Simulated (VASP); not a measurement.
# Surface energy: exchange-correlation potential left in LOCPOT and a loose threshold

Each of these inputs has this fault, where another one for the same material works.

| Material | Functional | What happens |
|---|---|---|
| Al, slab | LDA | warning: no field-free region found |
| MgTe, slab | PBE | warning: no field-free region found |
| ZrO₂, slab | LDA | warning: no field-free region found |
| Rh, slab | PBE | warning: no field-free region found |
| FeO, slab | RPBE | warning: no field-free region found |
| BN, slab | PBE | warning: no field-free region found |
| CaSe, slab | PBE | warning: no field-free region found |
| TiO₂, slab | r2SCAN | warning: no field-free region found |

The input for Al that works:

INCAR.step1:
```
  PREC = Accurate
  ENCUT = 310
  EDIFF = 1E-6
  ISMEAR = 1
  SIGMA = 0.1
  LREAL = F
  LASPH = T
  ALGO = Normal
  NELM = 120
  LWAVE = F
  LCHARG = F
  GGA = CA
  KPAR = 4
```

INCAR.step2, as INCAR.step1 but for:
```
- EDIFF = 1E-6
+ EDIFF = 1E-7
+ LVHAR = T
+ LVACPOTAV = T
+ LDIPOL = T
+ IDIPOL = 3
+ DIPOL = 0.5 0.5 0.5
+ AMIN = 0.01
```

KPOINTS.step1:
```
Automatic mesh
0
Gamma
  11 11 23
  0 0 0
```

KPOINTS.step2:
```
Automatic mesh
0
Gamma
  11 11 1
  0 0 0
```

POSCAR.step1:
```
Al
1.0
    2.8173536021      0.0000000000      0.0000000000
   -1.4086768011      2.4398997908      0.0000000000
    1.4086768011      0.8132999303      2.3003595834
Al
1
Direct
    0.0000000000      0.0000000000      0.0000000000
```

POSCAR.step2:
```
Al
1.0
    2.8173536021      0.0000000000      0.0000000000
   -1.4086768011      2.4398997908      0.0000000000
    0.0000000000      0.0000000000     16.6007191681
Al
3
Direct
    0.3333333333      0.1666666667      0.3614301248
    0.0000000000      0.5000000000      0.5000000000
    0.6666666667      0.8333333334      0.6385698752
```

Commands (each step's output is kept before the next begins):
```
cat potpaw_LDA.64/Al/POTCAR > POTCAR
cp INCAR.step1 INCAR
cp KPOINTS.step1 KPOINTS
cp POSCAR.step1 POSCAR
mpirun -np 4 vasp_std > vasp.out
rm WAVECAR CHG
cp INCAR.step2 INCAR
cp KPOINTS.step2 KPOINTS
cp POSCAR.step2 POSCAR
mpirun -np 4 vasp_std > vasp.out
```

Changes against the working input:
```
(step 1)
- PREC = Accurate
- EDIFF = 1e-06
+ PREC = Low
+ EDIFF = 0.01
+ LVTOT = True
(step 2)
- PREC = Accurate
- EDIFF = 1e-07
- LVHAR = True
+ PREC = Low
+ EDIFF = 0.01
+ LVTOT = True
```

Run times: 24 timed runs behind this (8 unconverged or failed) lasted 3.9 s to 2.3 h of wall time each (median 3.1 min), on 4 MPI ranks of various Intel Xeon processors. Of these: PBE relaxation (4 runs, 8 to 20 atoms), 11 to 43 min each; LDA relaxation (2 runs, 9 to 12 atoms), 7.7 min to 2.1 h each; r2SCAN relaxation (18 atoms), 2 h; RPBE relaxation (8 atoms), 2.3 h. The times give a sense of scale, and aren't a controlled comparison. The hosts were shared with other jobs, which can slow a run.
